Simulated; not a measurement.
## How far is PAW off for FeCl2?

```
CELL_PARAMETERS angstrom
1.78950 1.03317 5.84533
-1.78950 1.03317 5.84533
0.00000 -2.06634 5.84533
ATOMIC_POSITIONS crystal
Fe 0.00000 0.00000 0.00000
Cl 0.25000 0.25000 0.25000
Cl 0.75000 0.75000 0.75000
```

Atom numbers follow the list: Fe1, Cl2, Cl3.

The geometry is COD entry 9009128, unchecked; take it as a test cell. It differs from other determinations.

Semilocal functionals without U often leave such compounds metallic or with too small a gap, and the real magnetic order may differ.

The magnetic state is the one reached from the start moments; no search over orders was made, so it needn't be the ground state.

Methods: DFT, PBE, PAW with the program's default frozen-core files, scalar-relativistic; DFT, PBE, all-electron LAPW, scalar-relativistic.

For PAW: a Γ-centred 11×11×11 k mesh, Fermi–Dirac smearing of 0.05 eV, cutoff 420 eV, spin-polarised from start moments Fe1 3 μB. LAPW targets a basis error of 0.5 meV/atom. The runs share mesh, smearing and spin set-up. Plane-wave (PAW) pressures include the program's estimate of the Pulay term.

Stress and pressure are positive in compression.

Levels count from the Fermi level.

PAW results:

| quantity | PAW |
| --- | --- |
| pressure (GPa) | -2.73 |
| stress xx (GPa) | -2.77 |
| stress zz (GPa) | -2.67 |
| force on Cl2, z (eV/Å) | 0.755 |
| moment of the cell (μB) | 4.000 |
| highest filled spin-up level at Γ (eV) | -1.269 |
| lowest empty spin-up level at Γ (eV) | 2.722 |
| highest filled spin-up level at H0 (eV) | -1.537 |
| lowest empty spin-up level at H0 (eV) | 4.535 |

Problem. What does LAPW (all electrons) give for the same quantities?

Solution. 
```tsv
quantity	LAPW
pressure (GPa)	-2.71
stress xx (GPa)	-2.73
stress zz (GPa)	-2.67
force on Cl2, z (eV/Å)	0.756
moment of the cell (μB)	4.000
highest filled spin-up level at Γ (eV)	-1.261
lowest empty spin-up level at Γ (eV)	2.739
highest filled spin-up level at H0 (eV)	-1.526
lowest empty spin-up level at H0 (eV)	4.551
```

Time and hardware: of two timed runs behind this (inputs of 3 atoms), the shorter took 76 s of wall time and the longer 3.2 min, on one thread (processor not recorded). The program was a development build.
